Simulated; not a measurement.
NiO2:

```
Ni O
1.0
     2.79878    0.00000    0.00000
    -1.39939    2.42382    0.00000
     0.00000    0.00000    4.61827
Ni O
1 2
Direct
  0.00000 0.00000 0.50000
  0.33333 0.66667 0.29396
  0.66667 0.33333 0.70604
```

The cell comes from a database or a generator and needn't be the stable form of this composition.

Base run:

* Program: an electronic-structure code
* Functional: PBEsol
* Potentials or basis: all-electron LAPW, scalar-relativistic
* Cutoff: 440 eV (chosen from the basis error)
* Basis error allowed: 0.002 eV/atom
* k mesh: 11 × 11 × 6
* Occupations: fermi-dirac, width 0.05 eV
* Spin: collinear spin, ferromagnetic start
* Starting moments: [1.0, 0.0, 0.0] μB

Its results: band gap on the k mesh 0.90 eV, indirect (least direct gap 1.16 eV); pressure -4.6 GPa; net moment 0.00 μB per cell; largest force 0.477 eV/Å.

The run is repeated on the same cell with these changes: functional from PBEsol to r2SCAN. What comes out?

Band gap on the k mesh 1.39 eV, indirect (least direct gap 1.62 eV); pressure -5.2 GPa; net moment 0.00 μB per cell; largest force 0.415 eV/Å.

r2SCAN gives the wider gap, since meta-GGAs in the generalised Kohn-Sham scheme recover part of the derivative discontinuity.

Caveats: the starting moments weren't kept.

A k mesh can miss the band edges.

Wall times with 3 atoms in the input: PBEsol band structure, 23 s; r2SCAN band structure, 35 s. They ran on 4 threads of Arm Neoverse V2. Launch command: `dft run input.yaml --threads 4 --pin off --max-ram 12288MiB --backend cpu --events-out ev --progress --plain --runs-dir out`. Each time covers all that its run computed. The hosts were shared, so the times are rough. The program was a development build.
